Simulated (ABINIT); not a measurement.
# SmS: relaxation of cell and atoms with LDA

The system is SmS.

```xyz
2
Lattice="0.0000 2.9400 2.9400 2.9400 0.0000 2.9400 2.9400 2.9400 0.0000" Properties=species:S:1:pos:R:3 pbc="T T T"
Sm    2.9400    2.9400    2.9400
S     0.0000    0.0000    0.0000
```

* Program: ABINIT 10.8.3 (patched build)
* Task: relaxation of cell and atoms
* Functional: LDA
* Potentials or basis: JTH PAW LDA v2.0
* Cutoff: 544 eV
* k mesh: 6 × 6 × 6
* Occupations: fermi-dirac, width 0.05 eV
* Spin: collinear spin, ferromagnetic start
* Starting moments: [5.0, 0.0] μB
* Cell freedom (optcell): 2
* Optimiser (ionmov): 2
* Cutoff smearing ecutsm (Ha): 0.5
* Force stop (Ha/bohr): 2e-05
* Fine-grid cutoff: 1088.46 eV

```json
{
  "Relaxed volume": "22.16 Å³/atom",
  "Relaxed cell": "a = 3.972 Å, b = 3.972 Å, c = 3.972 Å, α = 60.00°, β = 60.00°, γ = 60.00°",
  "Space group after relaxing (to 0.05 Å)": "Fm-3m (No. 225)",
  "Energy gained by relaxing": "86.4 meV/atom",
  "Ionic steps": "6",
  "Pressure after relaxing": "0.0 GPa",
  "Band gap on the k mesh": "none (metal or under the smearing width)",
  "Net moment": "5.77 μB per cell",
  "Site moments": "Sm +5.52; S -0.06 μB"
}
```

Step by step:
```
step  energy change (eV)  largest force (eV/Å)  pressure (GPa)  volume (Å³)
   1              0.0000                0.0000           -7.55        50.82
   2             -0.0514                0.0000           -6.58        49.66
   3             -0.1672                0.0000            1.80        43.31
   4             -0.1726                0.0000           -0.30        44.49
   5             -0.1727                0.0000           -0.01        44.32
   6             -0.1727                0.0000            0.00        44.31
```

Final structure:
```
Sm S
1.0
     0.00000    2.80865    2.80865
     2.80865    0.00000    2.80865
     2.80865    2.80865    0.00000
Sm S
1 1
Direct
  0.50000 0.50000 0.50000
  0.00000 0.00000 0.00000
```

Wall time 4.5 min on 1 thread of Intel(R) Xeon(R) 6975P-C (Granite Rapids) (shared host), peak memory 0.18 GiB.

Caveat: the magnetic or orbital state may not be the lowest; spin-orbit coupling is left out, which moves the levels of the heavy elements; the volume moved by -13 % from the deposited cell, more than functionals usually miss; without U or exact exchange the f levels are misplaced, which can close gaps and shift moments and volumes. With open d or f shells a metallic result of LDA can be an artefact of self-interaction; +U or a hybrid may open a gap.
